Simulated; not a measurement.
CsO: a workflow

**What was measured.** A cell as deposited of orthorhombic CsO (space group Immm), temperature not stated, from the Crystallography Open Database (1963), has axes, shortest first, 4.322, 6.430, 7.517 Å and 26.11 Å³/atom.

Computed with an electronic-structure code (plane waves, PAW, 420 eV cutoff): PBE, scalar-relativistic, no spin polarisation, Γ-centred 10×10×10 mesh, 0.05 eV Gaussian smearing; PAW files: the program's generated set soft_2.

The chain of runs began from a cell as deposited in COD, expanded in volume.

Starting cell, 1 % over the database's volume:

```yaml
crystal:
  lattice:
    - [-2.16818, 3.22568, 3.77099]
    - [2.16818, -3.22568, 3.77099]
    - [2.16818, 3.22568, -3.77099]
  atoms:
    - { symbol: Cs, position: [0.25000, 0.25000, 0.00000] }
    - { symbol: Cs, position: [0.75000, 0.75000, 0.00000] }
    - { symbol: O, position: [0.62000, 0.00000, 0.62000] }
    - { symbol: O, position: [0.38000, 0.00000, 0.38000] }
```

The steps in volume:

```
run  level    k-mesh                    kind  V (Å³/atom)  P (GPa)  E − E(final) (meV/atom)  gap on the mesh (eV)
  1    PBE  10×10×10  cell and atoms relaxed        27.55      0.0                      0.0                  1.68
```

The cell is relaxed to zero pressure at this level.

The final structure (symmetry read at 0.01 Å). Symmetry: Immm, No. 71, orthorhombic system. The conventional cell has a = 4.378 Å, b = 6.587 Å, c = 7.643 Å, α = 90.00°, β = 90.00°, γ = 90.00°. Around Cs (site symmetry mm2) lie 6 O at 2.97 to 3.21 Å. O (site symmetry m2m) is surrounded by 1 O at 1.51 Å. (Shells end 15 % past the nearest neighbour.)

- At the final geometry the gap, band path included, is 1.68 eV.
- The equation of state gives B0 = 18.9 GPa.
- Against the elements' standard states, run alike and uncorrected, the formation energy is -1.00 eV/atom.
- The runs in the table took roughly 4 core-minutes.

**What lies behind the numbers.**

Within 0.6 eV of the edges the projected states are 98 % O 2p at the top of the valence band and 66 % Cs 6s at the bottom of the conduction band. The lowest excitation takes an electron from O back to Cs, as in polar semiconductors.

**Comparison.** The computed cell (4.378, 6.587, 7.643 Å, 27.55 Å³/atom) differs from the database's by +5.5 % in volume, about +1.8 % in length. The axes miss by +1.3 %, +2.4 %, +1.7 %. PBE usually overestimates volumes by a few per cent. The static lattice also lacks zero-point motion and thermal expansion, roughly 2.4 to 6.0 % in volume at 300 K (room temperature assumed) by Grüneisen's rule, γ·3k_BT/(B0·V0) with γ of 1 to 2.5, so its own overestimate is larger than the figure.

Semilocal functionals underestimate band gaps, commonly by a third or more. No spin–orbit coupling, a notable omission for heavy elements.

Hardware for the timed run behind this: 2 threads of Arm Neoverse V2. The host was shared with other jobs. The program was a development build.
